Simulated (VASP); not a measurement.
Write the native input for VASP 6.6.1 that does the following.

* Task: RPA correlation energy
* Functional: PBE
* Potentials or basis: VASP PAW PBE potentials, release 64 (Rh_GW, H_GW)
* Cutoff: 400 eV
* k mesh: 6 × 6 × 6
* Occupations: gaussian, width 0.05 eV
* Spin: no spin polarisation
* Cutoff of the response function: 250
* Frequency points: 12
* Further INCAR settings: ALGO = ACFDT; EDIFF = 1e-08; NBANDS = 307

The system is HRh.

```
Rh H
1.0
     0.00000    2.01248    2.01248
     2.01248    0.00000    2.01248
     2.01248    2.01248    0.00000
Rh H
1 1
Direct
  0.00000 0.00000 0.00000
  0.50000 0.50000 0.50000
```

The cell comes from a database or a generator and needn't be the stable form of this composition.

One way to write it, as run:

POSCAR

```
HRh
1.0
    0.0000000000      2.0124788818      2.0124788818
    2.0124788818      0.0000000000      2.0124788818
    2.0124788818      2.0124788818      0.0000000000
Rh H
1 1
Direct
    0.0000000000      0.0000000000      0.0000000000
    0.5000000000      0.5000000000      0.5000000000
```

INCAR.step1

```
ALGO = Fast
EDIFF = 1E-8
ENCUT = 400
GGA = PE
ISMEAR = 0
LASPH = True
LCHARG = False
LREAL = False
LWAVE = True
NELM = 60
PREC = Accurate
SIGMA = 0.05
```

INCAR.step2

```
AEXX = 1.0
AGGAC = 0.0
ALDAC = 0.0
ALGO = EIGENVAL
EDIFF = 1E-8
ENCUT = 400
GGA = PE
ISMEAR = 0
ISTART = 1
LASPH = True
LCHARG = False
LHFCALC = True
LREAL = False
LWAVE = False
NELM = 1
PREC = Accurate
PRECFOCK = Fast
SIGMA = 0.05
```

INCAR.step3

```
ALGO = Exact
EDIFF = 1E-8
ENCUT = 400
GGA = PE
ISMEAR = 0
ISTART = 1
LASPH = True
LCHARG = False
LOPTICS = True
LREAL = False
LWAVE = True
NBANDS = 307
NELM = 1
PREC = Accurate
SIGMA = 0.05
```

INCAR.step4

```
ALGO = ACFDT
EDIFF = 1E-8
ENCUT = 400
ENCUTGW = 250
GGA = PE
ISMEAR = 0
ISTART = 1
LASPH = True
LCHARG = False
LREAL = False
LWAVE = False
NBANDS = 307
NELM = 60
NOMEGA = 12
PREC = Accurate
PRECFOCK = Fast
SIGMA = 0.05
```

KPOINTS

```
k-points
0
Gamma
  6 6 6
```

Potentials or basis: VASP PAW PBE potentials, release 64 (Rh_GW, H_GW).

Launch:

```console
$ cat potpaw_PBE.64/Rh_GW/POTCAR potpaw_PBE.64/H_GW/POTCAR > POTCAR
$ cp INCAR.step1 INCAR
$ mpirun -np 1 vasp_std > vasp.out
$ cp INCAR.step2 INCAR
$ mpirun -np 1 vasp_std > vasp.out
$ cp INCAR.step3 INCAR
$ mpirun -np 1 vasp_std > vasp.out
$ cp INCAR.step4 INCAR
$ mpirun -np 1 vasp_std > vasp.out
```

It gave:

```json
{"Band gap on the k mesh, mean-field level": "none (metal or under the smearing width)", "RPA correlation energy": "-9.659 eV/atom", "RPA total energy per cell": "-37.789 eV", "RPA correlation energy per cell": "-19.319 eV"}
```

Caveat: the k mesh is coarse (spacing up to 0.45 Å⁻¹), so the values aren't converged; the ground state has no gap, which makes the many-body step unreliable.

Wall time 21 min on 1 thread of Intel(R) Xeon(R) Platinum 8175M CPU @ 2.50GHz (Skylake/Cascade Lake), on a shared host, peak memory 0.52 GiB.
